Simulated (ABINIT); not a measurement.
Crystal: TlCl.

```xyz
2
Lattice="3.8340 0.0000 0.0000 0.0000 3.8340 0.0000 0.0000 0.0000 3.8340" Properties=species:S:1:pos:R:3 pbc="T T T"
Tl    0.0000    0.0000    0.0000
Cl    1.9170    1.9170    1.9170
```

Base run:

```yaml
Program: ABINIT 10.8.3 (patched build)
Functional: SOGGA
Potentials_or_basis: JTH PAW PBE v2.0
Cutoff: 680 eV
k_mesh: 7 × 7 × 7
Occupations: fermi-dirac, width 0.05 eV
Spin: no spin polarisation
```

Its results: pressure -2.1 GPa.

After a change of settings the same cell gave: pressure 3.4 GPa. Which change was it?
A. functional from SOGGA to HCTH407
B. functional from SOGGA to PBEsol; k mesh from 7 × 7 × 7 to 9 × 9 × 9
C. functional from SOGGA to BLYP
D. functional from SOGGA to PBEsol; potentials or basis from JTH PAW PBE v2.0 to JTH PAW PBE v2.0 sp; valence electrons from 20 to 10

C.

BLYP binds less tightly than SOGGA, so the same cell stands under more pressure.

Caveats: the PAW data sets were made with another functional, which shifts forces and pressure a little.

Runs at the PBE level aren't shown here.

Timing: 6 timed runs behind this (inputs of 2 atoms) needed 40 to 97 s of wall time each (median 77 s), on one thread of Arm Neoverse V1 or Arm Neoverse V2. For example: PBEsol band structure, 40 s; BLYP band structure, 97 s. The times give a sense of scale, and aren't a controlled comparison. The hosts were shared with other jobs.
